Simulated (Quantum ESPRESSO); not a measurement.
# Pa (I4/mmm) in Quantum ESPRESSO: further runs

The runs below take Pa through phonons, with PBE, rPW86PBE+rVV10, rev-vdW-DF2.

Everything below comes from runs of Quantum ESPRESSO 7.5. Logs are shortened: lines on timing, memory, paths and dates and some standing lists are left out, and cuts for length are marked.

**1. The structure**

Symmetry: I4/mmm, No. 139, tetragonal system. The conventional cell has a = 3.925 Å, b = 3.925 Å, c = 3.238 Å, α = 90.00°, β = 90.00°, γ = 90.00°. Around Pa (site symmetry 4/mmm) lie 10 Pa at 3.21 to 3.24 Å.

**2. Phonons, PBE**

pw.in reads:

```
&CONTROL
  calculation = 'scf'
  prefix = 'pwscf'
  outdir = './tmp'
  pseudo_dir = './pseudo'
  tprnfor = .true.
  tstress = .true.
  disk_io = 'low'
/
&SYSTEM
  ibrav = 0
  nat = 1
  ntyp = 1
  ecutwfc = 82
  nbnd = 18
  occupations = 'smearing'
  smearing = 'mv'
  degauss = 0.01469973
/
&ELECTRONS
  conv_thr = 2d-10
  electron_maxstep = 120
  mixing_beta = 0.5
/
ATOMIC_SPECIES
Pa   231.0359 Pa.upf
CELL_PARAMETERS bohr
  -3.7085875196    3.7085875196    3.0594665958
   3.7085875196   -3.7085875196    3.0594665958
   3.7085875196    3.7085875196   -3.0594665958
ATOMIC_POSITIONS bohr
Pa     0.0000000000    0.0000000000    0.0000000000
K_POINTS automatic
9 9 9 0 0 0
```

scf2.in reads:

```
&CONTROL
  calculation = 'scf'
  prefix = 'pwscf'
  outdir = './tmp'
  pseudo_dir = './pseudo'
  tprnfor = .true.
  tstress = .true.
  disk_io = 'low'
/
&SYSTEM
  ibrav = 0
  nat = 1
  ntyp = 1
  ecutwfc = 82
  nbnd = 18
  occupations = 'smearing'
  smearing = 'mv'
  degauss = 0.01469973
/
&ELECTRONS
  conv_thr = 1d-13
  electron_maxstep = 120
  mixing_beta = 0.5
  startingpot = 'file'
  startingwfc = 'file'
/
ATOMIC_SPECIES
Pa   231.0359 Pa.upf
CELL_PARAMETERS bohr
  -3.7085875196    3.7085875196    3.0594665958
   3.7085875196   -3.7085875196    3.0594665958
   3.7085875196    3.7085875196   -3.0594665958
ATOMIC_POSITIONS bohr
Pa     0.0000000000    0.0000000000    0.0000000000
K_POINTS automatic
9 9 9 0 0 0
```

ph.in reads:

```
phonons of Pa
&INPUTPH
  prefix = 'pwscf'
  outdir = './tmp'
  tr2_ph = 1d-16
  fildyn = 'dyn'
  niter_ph = 60
  alpha_mix(1) = 0.4
/
0.4093113464 0.0000000000 0.4961541182
```

Potentials or basis: unnamed-code NC SR PBE actinides with PseudoDojo.

Started as:

```
$ OMP_NUM_THREADS=1 mpirun -n 4 pw.x -nk 4 -in pw.in > pw.out
$ OMP_NUM_THREADS=1 mpirun -n 4 pw.x -nk 4 -in scf2.in > scf2.out
$ OMP_NUM_THREADS=1 mpirun -n 4 ph.x -nk 4 -in ph.in > ph.out
```

pw.out:

```text
[... set-up lines left out ...]
     Self-consistent Calculation

     iteration #  1     ecut=    82.00 Ry     beta= 0.50
     Davidson diagonalization with overlap
     ethr =  1.00E-02,  avg # of iterations =  2.0

     total energy              =    -386.51985656 Ry
     estimated scf accuracy    <       0.41575143 Ry

     iteration #  2     ecut=    82.00 Ry     beta= 0.50
     Davidson diagonalization with overlap
     ethr =  1.81E-03,  avg # of iterations =  3.1

     total energy              =    -386.62353015 Ry
     estimated scf accuracy    <       0.02251011 Ry

     iteration #  3     ecut=    82.00 Ry     beta= 0.50
     Davidson diagonalization with overlap
     ethr =  9.79E-05,  avg # of iterations =  4.6

     total energy              =    -386.63096216 Ry
     estimated scf accuracy    <       0.00075998 Ry

     iteration #  4     ecut=    82.00 Ry     beta= 0.50
     Davidson diagonalization with overlap
     c_bands:  1 eigenvalues not converged
     ethr =  3.30E-06,  avg # of iterations =  5.4

     total energy              =    -386.63110885 Ry
     estimated scf accuracy    <       0.00006034 Ry

     iteration #  5     ecut=    82.00 Ry     beta= 0.50
     Davidson diagonalization with overlap
     c_bands:  1 eigenvalues not converged
     ethr =  2.62E-07,  avg # of iterations =  3.6

     total energy              =    -386.63112287 Ry
     estimated scf accuracy    <       0.00000311 Ry

     iteration #  6     ecut=    82.00 Ry     beta= 0.50
     Davidson diagonalization with overlap
     ethr =  1.35E-08,  avg # of iterations =  4.0

     total energy              =    -386.63112353 Ry
     estimated scf accuracy    <       0.00000240 Ry

     iteration #  7     ecut=    82.00 Ry     beta= 0.50
     Davidson diagonalization with overlap
     ethr =  1.04E-08,  avg # of iterations =  2.7

     total energy              =    -386.63112396 Ry
     estimated scf accuracy    <       0.00000001 Ry

     iteration #  8     ecut=    82.00 Ry     beta= 0.50
     Davidson diagonalization with overlap
     ethr =  6.20E-11,  avg # of iterations =  6.0

     total energy              =    -386.63112399 Ry
     estimated scf accuracy    <          9.1E-10 Ry

     iteration #  9     ecut=    82.00 Ry     beta= 0.50
     Davidson diagonalization with overlap
     ethr =  3.95E-12,  avg # of iterations =  3.8

     total energy              =    -386.63112399 Ry
     estimated scf accuracy    <          7.8E-10 Ry

     iteration # 10     ecut=    82.00 Ry     beta= 0.50
     Davidson diagonalization with overlap
     ethr =  3.38E-12,  avg # of iterations =  3.2

     End of self-consistent calculation

          k = 0.0000 0.0000 0.0000 (  2137 PWs)   bands (ev):

   -65.3573 -65.2896 -65.2754 -65.2754 -65.2595 -17.6350   7.8184   7.8184
     8.2960  19.7031  23.9959  23.9959  24.2067  24.9281  26.2129  26.2129
    27.1419  27.1609

          k = 0.0910 0.0910 0.0000 (  2111 PWs)   bands (ev):

   -65.3574 -65.2893 -65.2754 -65.2749 -65.2596 -17.5889   7.2441   7.8463
     8.1915  20.3634  23.6962  23.9780  24.6795  24.9678  26.1978  26.2413
    26.4136  27.2181

          k = 0.1819 0.1819 0.0000 (  2111 PWs)   bands (ev):

   -65.3576 -65.2884 -65.2755 -65.2738 -65.2597 -17.4698   6.0119   7.9170
     7.9364  21.3026  23.9272  23.9371  25.0849  25.1526  25.8897  26.2163
    26.8210  27.0180

          k = 0.2729 0.2729 0.0000 (  2109 PWs)   bands (ev):

   -65.3579 -65.2875 -65.2756 -65.2725 -65.2599 -17.3300   4.8491   7.6613
     7.9979  21.4172  23.9001  24.4511  25.2698  25.6229  25.6536  26.3610
    26.5881  27.2889

          k = 0.3638 0.3638 0.0000 (  2100 PWs)   bands (ev):

   -65.3581 -65.2869 -65.2757 -65.2717 -65.2601 -17.2360   4.1774   7.4894
     8.0509  21.3094  23.8821  24.5642  25.4718  25.5134  26.2056  26.2383
    26.5714  27.1614

          k = 0.0910-0.0000 0.1103 (  2121 PWs)   bands (ev):

   -65.3574 -65.2893 -65.2752 -65.2752 -65.2592 -17.5715   7.4271   7.6618
     7.9913  20.5553  23.6866  23.7626  24.5051  24.8373  26.0921  26.2472
    26.3186  26.8966

          k = 0.1819 0.0910 0.1103 (  2108 PWs)   bands (ev):

   -65.3576 -65.2887 -65.2753 -65.2744 -65.2593 -17.4886   6.5297   7.6073
     7.9042  21.5192  23.4784  23.7446  24.9280  25.0804  25.9733  26.0142
    26.4796  26.6174

          k = 0.2729 0.1819 0.1103 (  2103 PWs)   bands (ev):

   -65.3578 -65.2878 -65.2754 -65.2732 -65.2595 -17.3584   5.3984   7.4283
     7.8250  22.1070  23.4835  24.2349  25.1418  25.4098  25.8082  26.0313
    26.5903  27.1248
[... 181 lines left out ...]
          k =-0.0000-0.2729 0.5513 (  2120 PWs)   bands (ev):

   -65.3583 -65.2869 -65.2741 -65.2736 -65.2570 -17.0378   4.2760   6.4649
     7.1158  21.4313  22.8839  23.8375  25.1571  25.2149  26.1901  26.5014
    26.6588  26.9779

          k = 0.0910-0.1819 0.5513 (  2111 PWs)   bands (ev):

   -65.3583 -65.2866 -65.2739 -65.2737 -65.2571 -17.0274   4.5329   6.2109
     6.9369  22.0725  22.9230  24.0070  24.8679  25.1847  26.1263  26.5248
    26.7510  27.1596

          k = 0.0000 0.4548-0.3308 (  2115 PWs)   bands (ev):

   -65.3582 -65.2869 -65.2739 -65.2735 -65.2577 -17.0748   4.4803   6.4024
     7.2046  21.5381  23.0643  24.1906  24.9938  25.3149  26.1991  26.3928
    26.4725  26.9693

          k =-0.7277-0.2729-0.3308 (  2115 PWs)   bands (ev):

   -65.3584 -65.2864 -65.2738 -65.2732 -65.2578 -17.0179   4.5779   5.9252
     7.0214  21.9971  23.2611  24.1548  24.8680  25.3059  26.1510  26.5003
    26.5858  27.1713

          k =-0.6367-0.1819-0.3308 (  2108 PWs)   bands (ev):

   -65.3585 -65.2861 -65.2737 -65.2731 -65.2579 -16.9953   4.8234   5.4618
     7.0049  22.3912  22.8031  24.7135  24.9922  25.2330  26.0127  26.5994
    26.7326  26.9871

          k =-0.0000 0.3638-0.2205 (  2116 PWs)   bands (ev):

   -65.3580 -65.2874 -65.2741 -65.2738 -65.2587 -17.2235   5.2630   6.6029
     7.4417  22.0563  23.4214  24.2935  24.7658  25.3484  26.0601  26.1179
    26.1811  27.0501

          k = 0.0910 0.4548-0.2205 (  2104 PWs)   bands (ev):

   -65.3583 -65.2866 -65.2741 -65.2730 -65.2588 -17.1204   4.9672   6.1252
     7.2483  22.3252  23.6834  24.2283  24.4753  25.4415  26.0853  26.2532
    26.4390  27.3762

          k =-0.6367-0.2729-0.2205 (  2115 PWs)   bands (ev):

   -65.3584 -65.2861 -65.2741 -65.2724 -65.2590 -17.0518   4.8578   5.6549
     7.2225  22.6577  23.3126  23.9347  25.0429  25.6710  26.0500  26.3639
    26.6545  27.0288

          k = 0.0000 0.2729-0.1103 (  2111 PWs)   bands (ev):

   -65.3577 -65.2882 -65.2745 -65.2744 -65.2594 -17.4084   6.3227   6.9962
     7.7751  22.4184  23.2438  23.7581  25.0704  25.3081  25.6208  26.0109
    26.1803  27.0223

          k = 0.0910 0.3638-0.1103 (  2110 PWs)   bands (ev):

   -65.3580 -65.2873 -65.2746 -65.2733 -65.2596 -17.2823   5.4765   6.7991
     7.5437  22.8649  22.9789  24.3900  24.8829  25.5028  25.7424  25.8641
    26.3693  27.2443

          k = 0.1819 0.4548-0.1103 (  2113 PWs)   bands (ev):

   -65.3583 -65.2865 -65.2746 -65.2722 -65.2598 -17.1681   4.6991   6.6765
     7.4507  22.6649  23.0915  24.0793  25.2439  25.5957  26.0259  26.0833
    26.5625  26.9954

          k =-0.5457-0.2729-0.1103 (  2125 PWs)   bands (ev):

   -65.3584 -65.2861 -65.2747 -65.2718 -65.2599 -17.1221   4.4063   6.6083
     7.4454  22.5710  23.3233  23.6778  25.2442  25.8325  26.1432  26.3050
    26.4234  27.0395

          k =-0.0000 0.1819-0.0000 (  2103 PWs)   bands (ev):

   -65.3575 -65.2889 -65.2750 -65.2750 -65.2596 -17.5435   7.1560   7.4216
     8.0858  21.0606  23.5546  23.8181  25.0223  25.0281  25.8373  26.2250
    26.5602  26.6522

          k = 0.0910 0.2729-0.0000 (  2100 PWs)   bands (ev):

   -65.3577 -65.2881 -65.2750 -65.2738 -65.2598 -17.4262   6.0586   7.4236
     7.8280  22.0215  23.2991  24.2782  25.1670  25.2168  25.7716  25.8040
    26.4459  27.1889

          k = 0.1819 0.3638-0.0000 (  2108 PWs)   bands (ev):

   -65.3580 -65.2872 -65.2751 -65.2725 -65.2600 -17.2885   4.9287   7.5314
     7.5502  21.9568  23.4133  24.5765  25.3132  25.5518  25.6049  26.1910
    26.3560  27.2873

          k = 0.2729 0.4548-0.0000 (  2122 PWs)   bands (ev):

   -65.3582 -65.2865 -65.2752 -65.2717 -65.2601 -17.1960   4.2715   7.3769
     7.6053  21.7667  23.6218  24.2473  25.2859  25.6353  26.1567  26.2574
    26.4326  27.5070

          k = 0.3638 0.3638 0.4410 (  2100 PWs)   bands (ev):

   -65.3581 -65.2868 -65.2745 -65.2738 -65.2570 -17.0513   4.9927   5.9093
     6.4099  23.9319  24.2872  25.0333  25.3294  25.5591  25.6277  26.0432
    26.4728  26.7528

          k =-0.0000-0.0000 0.4410 (  2105 PWs)   bands (ev):

   -65.3581 -65.2872 -65.2745 -65.2745 -65.2569 -17.1571   5.2363   6.8002
     6.8002  22.9530  23.7490  23.7490  23.7762  24.2237  26.0913  26.3983
    26.3983  28.0956

          k =-0.0000-0.0910 0.5513 (  2112 PWs)   bands (ev):

   -65.3584 -65.2863 -65.2739 -65.2738 -65.2571 -17.0210   4.8269   6.3109
     6.4577  22.2449  23.5468  23.8513  24.6959  24.9247  26.0783  26.5425
    26.6691  27.5635

          k =-0.0000-0.1819 0.6615 (  2117 PWs)   bands (ev):

   -65.3586 -65.2858 -65.2734 -65.2732 -65.2579 -16.9679   4.6898   5.9607
     6.4516  21.9759  23.6111  23.9200  24.7269  25.1586  26.1017  26.5460
    26.7773  27.3328

          k = 0.0910-0.0910 0.6615 (  2122 PWs)   bands (ev):

   -65.3586 -65.2856 -65.2733 -65.2731 -65.2580 -16.9481   4.9135   5.6912
     6.3167  21.7708  23.6097  24.6243  24.7626  24.9497  25.9237  26.6198
    26.7934  27.0719

          k = 0.0000 0.5457-0.2205 (  2106 PWs)   bands (ev):

   -65.3586 -65.2859 -65.2732 -65.2730 -65.2590 -17.0251   4.9170   5.8759
     6.7396  22.1706  23.6963  24.1355  24.1524  25.3477  26.2269  26.3400
    26.5168  27.2812

          k =-0.7277-0.1819-0.2205 (  2112 PWs)   bands (ev):

   -65.3587 -65.2853 -65.2731 -65.2725 -65.2591 -16.9618   5.0310   5.4435
     6.5508  21.8207  23.3675  23.9898  24.8387  25.3907  26.0073  26.5413
    26.6988  26.8721

          k =-0.0000 0.4548-0.1103 (  2111 PWs)   bands (ev):

   -65.3583 -65.2864 -65.2734 -65.2733 -65.2598 -17.1629   5.4295   6.0829
     7.1817  22.3270  23.5284  24.4049  24.5436  25.3397  25.9841  26.0241
    26.3478  27.1011

          k = 0.0910 0.5457-0.1103 (  2107 PWs)   bands (ev):

   -65.3586 -65.2856 -65.2734 -65.2723 -65.2600 -17.0550   4.9450   5.9304
     6.9462  22.0630  22.7830  24.2316  25.0499  25.4248  26.0171  26.2547
    26.4871  26.8679

          k =-0.6367-0.1819-0.1103 (  2117 PWs)   bands (ev):

   -65.3587 -65.2852 -65.2734 -65.2719 -65.2601 -17.0116   4.6998   5.9188
     6.8834  22.1650  22.2538  24.1448  25.0819  25.7500  25.8552  26.5107
    26.5207  26.6773

          k = 0.0000 0.3638-0.0000 (  2115 PWs)   bands (ev):

   -65.3580 -65.2873 -65.2739 -65.2739 -65.2600 -17.3135   6.0101   6.5128
     7.5640  22.4620  23.5921  24.3412  25.0071  25.3652  25.4751  25.7044
    26.2898  27.1782

          k = 0.0910 0.4548-0.0000 (  2107 PWs)   bands (ev):

   -65.3583 -65.2863 -65.2740 -65.2726 -65.2602 -17.1815   5.1329   6.4987
     7.2804  22.0608  23.4161  24.3641  25.2240  25.4646  25.5805  26.0227
    26.3175  27.0542

          k = 0.1819 0.5457-0.0000 (  2117 PWs)   bands (ev):

   -65.3585 -65.2857 -65.2741 -65.2718 -65.2603 -17.0930   4.5205   6.6077
     7.1038  21.9162  22.9475  24.1457  25.0974  25.7023  25.9109  26.3446
    26.3874  26.8444

          k =-0.0000-0.0000 0.6615 (  2105 PWs)   bands (ev):

   -65.3587 -65.2853 -65.2731 -65.2731 -65.2580 -16.9294   5.1895   5.7860
     5.7860  21.3841  24.5217  24.6122  24.8561  24.8561  25.4647  26.6254
    26.6254  27.2284

          k =-0.0000-0.0910 0.7718 (  2101 PWs)   bands (ev):

   -65.3589 -65.2847 -65.2726 -65.2725 -65.2593 -16.9022   5.1890   5.4288
     5.9621  21.0262  23.2545  24.6221  24.9124  25.2616  25.7612  26.5980
    26.6904  26.9077

          k = 0.0000 0.6367-0.1103 (  2106 PWs)   bands (ev):

   -65.3589 -65.2847 -65.2724 -65.2723 -65.2602 -16.9530   5.1001   5.3625
     6.5868  21.2727  22.0398  24.7885  25.0936  25.3281  25.9064  26.4369
    26.6416  26.7616

          k =-0.7277-0.0910-0.1103 (  2103 PWs)   bands (ev):

   -65.3590 -65.2844 -65.2724 -65.2720 -65.2603 -16.9120   4.9790   5.3253
     6.4654  20.9118  21.8168  24.7740  25.1591  25.4979  25.7902  26.5965
    26.6314  26.7280

          k =-0.0000 0.5457-0.0000 (  2117 PWs)   bands (ev):

   -65.3587 -65.2854 -65.2727 -65.2727 -65.2604 -17.0564   5.2663   5.6068
     6.9913  21.5169  22.4663  25.0532  25.0619  25.3254  25.6860  26.1970
    26.4469  26.8800

          k = 0.0910 0.6367-0.0000 (  2114 PWs)   bands (ev):

   -65.3589 -65.2847 -65.2728 -65.2719 -65.2606 -16.9726   4.8251   5.6293
     6.8115  21.2991  21.6120  24.9541  25.0388  25.5990  25.7371  26.4439
    26.5799  26.7059

          k =-0.0000-0.0000 0.8821 (  2108 PWs)   bands (ev):

   -65.3592 -65.2841 -65.2720 -65.2720 -65.2604 -16.8719   5.0955   5.0955
     6.3149  20.4447  21.6543  24.8088  25.4170  25.4170  25.6871  26.6312
    26.6312  26.8090

          k = 0.0000 0.7277-0.0000 (  2098 PWs)   bands (ev):

   -65.3592 -65.2841 -65.2719 -65.2719 -65.2607 -16.8921   5.0202   5.0710
     6.6299  20.5556  21.1193  24.8742  25.4217  25.4563  25.7547  26.5743
    26.6573  26.7210

     the Fermi energy is    24.3043 ev

!    total energy              =    -386.63112399 Ry
     estimated scf accuracy    <          8.3E-11 Ry
     smearing contrib. (-TS)   =      -0.00043838 Ry
     internal energy E=F+TS    =    -386.63068560 Ry

     The total energy is F=E-TS. E is the sum of the following terms:
     one-electron contribution =    -139.29046153 Ry
     hartree contribution      =      70.64667169 Ry
     xc contribution           =     -41.65694308 Ry
     ewald contribution        =    -276.32995269 Ry

     convergence has been achieved in  10 iterations

     Forces acting on atoms (cartesian axes, Ry/au):

     atom    1 type  1   force =     0.00000000    0.00000000    0.00000000

     Total force =     0.000000     Total SCF correction =     0.000000

     Computing stress (Cartesian axis) and pressure

          total   stress  (Ry/bohr**3)                   (kbar)     P=       -0.09
   0.00003161   0.00000000   0.00000000            4.65        0.00        0.00
   0.00000000   0.00003161   0.00000000            0.00        4.65        0.00
  -0.00000000   0.00000000  -0.00006509           -0.00        0.00       -9.57

=------------------------------------------------------------------------------=
   JOB DONE.
=------------------------------------------------------------------------------=
```

It took 5.7 min on 4 MPI ranks of Intel Xeon 6975P-C (Granite Rapids), shared host; peak memory 0.36 GiB.

Results:

* Free energy: -5260.3844 eV
* Pressure after relaxing: 0.0 GPa
* Band gap on the k mesh: none (metal or under the smearing width)
* Highest phonon frequency at the q point run: -228 cm⁻¹
* Most unstable mode: 266i cm⁻¹

Levels at points of the mesh, in eV from the Fermi level:
```tsv
k point	band 9	band 10	band 11	band 12	band 13	band 14	band 15	band 16
(0.00, 0.00, 0.00)	-16.01	-4.60	-0.31	-0.31	-0.10	0.62	1.91	1.91
```

Phonon frequencies in cm⁻¹ (negative: imaginary):
| q point | frequencies |
| --- | --- |
| (0.000, 0.500, 0.000) | -266 -236 -228 |

Phonon modes at q = (0.000, 0.500, 0.000) in reciprocal lattice units:
| mode | symmetry | cm⁻¹ |
| --- | --- | --- |
| 1 | B_u | -266 |
| 2 | B_u | -236 |
| 3 | A_u | -228 |

Caveat: the mesh is thin for the phonons of a metal; some modes are imaginary; the q point doesn't lie on the k mesh, which can shift a metal's frequencies strongly unless the mesh is converged; spin-orbit coupling is left out, which moves the levels of the heavy elements.

(Continued in part 2 of 3.)
